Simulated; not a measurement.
Level of theory: DFT PBE, scalar-relativistic, plane waves, PAW. All cells share a 420 eV cutoff and Γ-centred k meshes spaced about 0.3 Å⁻¹ or finer (0.25 for metals, 2π included). No spin polarisation. Cell and atoms relax within the symmetry of the start, first on a coarse mesh.

One candidate of a structure search for Rb2PdC2 was a random cell (P6/mmm), with a guessed size:

```xyz
5
Lattice="5.4497 0.0000 0.0000 -2.7248 4.7196 0.0000 0.0000 0.0000 5.6019" Properties=species:S:1:pos:R:3 pbc="T T T"
Rb    0.0000    3.1464    2.8010
Rb    2.7248    1.5732    2.8010
Pd    0.0000    0.0000    0.0000
C     0.0000    0.0000    1.8713
C     0.0000    0.0000    3.7306
```

Problem. Where does the relaxation end?

Solution. It goes from P6/mmm at 28.8 Å³/atom to P6/mmm at 29.4 Å³/atom. Conventional cell: a = 5.703 Å, c = 5.210 Å. Around Rb lie 3 Rb at 3.29 Å and 6 C at 3.35 Å; around Pd lie 2 C at 1.97 Å; C has 1 C at 1.27 Å, 1 Pd at 1.97 Å, 1 Pd at 3.24 Å and 6 Rb at 3.35 Å.

```cif
data_structure
_symmetry_space_group_name_H-M 'P6/mmm'
_symmetry_Int_Tables_number 191
_cell_length_a 5.7034
_cell_length_b 5.7034
_cell_length_c 5.2101
_cell_angle_alpha 90.000
_cell_angle_beta 90.000
_cell_angle_gamma 120.000
_cell_volume 146.77
loop_
_atom_site_label
_atom_site_type_symbol
_atom_site_symmetry_multiplicity
_atom_site_Wyckoff_symbol
_atom_site_fract_x
_atom_site_fract_y
_atom_site_fract_z
_atom_site_occupancy
Rb1 Rb 2 d 0.33333 0.66667 0.50000 1
Pd1 Pd 1 a 0.00000 0.00000 0.00000 1
C1 C 2 e 0.00000 0.00000 0.37798 1
```

Problem. Compare it with the best structure found for Rb2PdC2 at this level.

Solution. It lies 131 meV/atom above the lowest cell, into which a cell as deposited in COD also relaxes. Space group P-3m1 (No. 164), trigonal, a = 5.464 Å, c = 5.290 Å. Around Rb lie 3 C at 3.20 Å, 3 Pd at 3.48 Å, 3 C at 3.63 Å and 3 Rb at 3.93 Å; around Pd lie 2 C at 2.01 Å, 2 C at 3.28 Å and 6 Rb at 3.48 Å; C has 1 C at 1.27 Å, 1 Pd at 2.01 Å, 3 Rb at 3.20 Å, 1 Pd at 3.28 Å and 3 Rb at 3.63 Å. Counting C atoms around Pd and Rb (those within 1.25 times the shortest such distance or 1.15 times the sum of covalent radii, 1.27 where that leaves under three; a plus sign parts nearer from farther groups), the guess's end has Rb 6, Pd 2 and the lowest cell has Rb 3+3, Pd 2. The guess's end and the lowest cell both hold C–C pairs. The lowest cell has 27.4 Å³/atom and a gap of 1.53 eV on its mesh, against a gap of 1.38 eV for the guess's end.

Kohn–Sham gaps at this level usually fall short of measured ones. The guess's end is held by its symmetry and can be a saddle point. Forms with larger cells weren't tried and may lie lower. Some candidate types were left out of the draw beforehand, so a known form may be missing.

Cost: 5 of the runs behind this (PBE cell relaxation; inputs of 5 atoms) took 6.5 to 9 s of wall time each (median 8.1 s), on one thread of AMD EPYC 9R45 (Zen 5). Launch command: `dft run input.yaml --threads 1 --pin off --max-ram 2560MiB --backend cpu --events-out ev --progress --plain --runs-dir out`. The hosts were shared with other jobs. The program was a development build.
